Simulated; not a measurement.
How far is PAW off for CsH?

```
CELL_PARAMETERS angstrom
0.00000 3.18800 3.25176
3.18800 0.00000 3.25176
3.18800 3.18800 0.00000
ATOMIC_POSITIONS crystal
Cs 0.00000 0.00000 0.00000
H 0.50000 0.50000 0.50000
```

Atoms are numbered in the order listed.

The cell is COD entry 9008622, as deposited and not checked against the literature; nothing was relaxed. The listed cell was then made from it by scaling, straining or moving an atom.

No spin–orbit coupling, which matters for the heavy atoms here.

All numbers are computed: DFT, PBEsol, PAW with the program's default frozen-core files, scalar-relativistic; DFT, PBEsol, all-electron PAW with datasets made for the crystal, scalar-relativistic; DFT, PBEsol, all-electron LAPW, scalar-relativistic.

For PAW: a Γ-centred 8×8×8 k mesh, Fermi–Dirac smearing of 0.03 eV, cutoff 420 eV, no spin polarisation; the PAW files were made with PBE, and the program remakes their frozen cores for this functional. The crystal-made all-electron datasets (AE datasets) take a cutoff of 180 eV at this cell. LAPW targets a basis error of 0.5 meV/atom. The runs share mesh, smearing and spin set-up. Plane-wave (PAW) pressures include the program's estimate of the Pulay term.

Stress and pressure are positive in compression.

Spin–orbit coupling is left out, which moves gradients at and beside heavy atoms by some per cent and at worst by a factor of two.

| quantity | PAW | AE datasets | LAPW |
| --- | --- | --- | --- |
| pressure (GPa) | -0.67 | -0.67 | -0.67 |
| stress xx (GPa) | -0.56 | -0.56 | -0.56 |
| stress zz (GPa) | -0.88 | -0.88 | -0.88 |
| band gap (eV) | 2.169 | 2.169 | 2.169 |
| field gradient Vzz at Cs1 (10²¹ V/m²) | 1.30 | 1.31 | – |

PAW's pressure differs from the LAPW value by about 0.01 GPa or less.

Timing: 3 timed runs behind this (inputs of 2 atoms) needed 2.2 to 4 s of wall time each, on one thread of Intel Xeon 6975P-C (Granite Rapids). Launch command: `dft run input.yaml --threads 1 --pin off --max-ram 3072MiB --backend cpu --events-out ev --progress --plain --runs-dir out`. The hosts were shared with other jobs. The program was a development build.
